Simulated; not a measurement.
**Mn2Ga2S5 (P-3m1), work and stress of cleavage**

Theory: DFT PBE+D3(BJ), scalar-relativistic, plane waves, PAW. Cutoff 420 eV, Γ-centred 12×12×3 k-points, Gaussian smearing of 0.15 eV. Collinear spins, started from moments 4.2, 4.2, 0.0, 0.0, 0.0, 0.0, 0.0, 0.0, 0.0 μB in atom order; the magnetic state may not be the lowest. Energies are free energies at this smearing, counted from the undisturbed cell; pressure is positive in compression.

The undisturbed cell (relaxed at this level; it needn't be the usual structure):

```
Mn Ga S
1.0
    -3.61925    0.00000    0.00000
    -1.80962   -3.13436    0.00000
     0.00000    0.00000   15.04110
Mn Ga S
2 2 5
Direct
  0.33333 0.33333 0.40622
  0.66667 0.66667 0.59378
  0.33333 0.33333 0.82868
  0.66667 0.66667 0.17132
  0.00000 0.00000 0.50000
  0.33333 0.33333 0.68086
  0.66667 0.66667 0.31914
  0.33333 0.33333 0.10172
  0.66667 0.66667 0.89828
```

The cut lies on the cell's a–b face, a (0 0 1) plane (indices in the standard cell, whose axes needn't be the Cartesian ones shown) of area 11.34 Å², between layers 3.06 Å apart. Vector c is lengthened by d along the normal with the atoms' Cartesian places fixed: one unrelaxed cut a cell. The traction is positive where the two halves pull on each other.

| d (Å) | energy (J/m²) | traction (GPa) |
| --- | --- | --- |
| -0.30 | 0.038 | -2.92 |
| 0.00 | 0.000 | 0.00 |
| 0.50 | 0.047 | 1.41 |
| 1.00 | 0.118 | 1.34 |
| 2.00 | 0.218 | 0.69 |
| 3.00 | 0.267 | 0.33 |
| 6.00 | 0.313 | 0.06 |

What are the work of separation and the cleavage stress, and do they fit the universal binding curve?

The energy levels off near W ≈ 0.313 J/m² (the traction is down to 0.06 GPa), the energy of the two unrelaxed faces, 0.156 J/m² each on average. The largest sampled traction is 1.41 GPa at d = 0.50 Å, and a parabola through it and its two neighbours peaks at σ_max ≈ 1.56 GPa, d ≈ 0.72 Å. The curve E = W[1 − (1 + d/ℓ)exp(−d/ℓ)] peaks in traction at d = ℓ with σ_max = W/(eℓ); with 1 J/m² per Å = 10 GPa this W and σ_max give ℓ = 0.74 Å. A parabola through that curve at the same three d peaks at 0.76 Å, against 0.72 Å here, a fair fit. Real crystals break at far lower stress, because cracks concentrate it.

The crystal is built of layers, and the cut parts neighbours that are weakly bound, with dispersion added by D3.

The cut is rigid; relaxing the faces lowers these energies and usually the stresses.

In a metal these slopes depend on the k mesh and the smearing.

Cost: 7 runs of about 17 core-minutes in all, on Arm Neoverse V1 (shared hosts).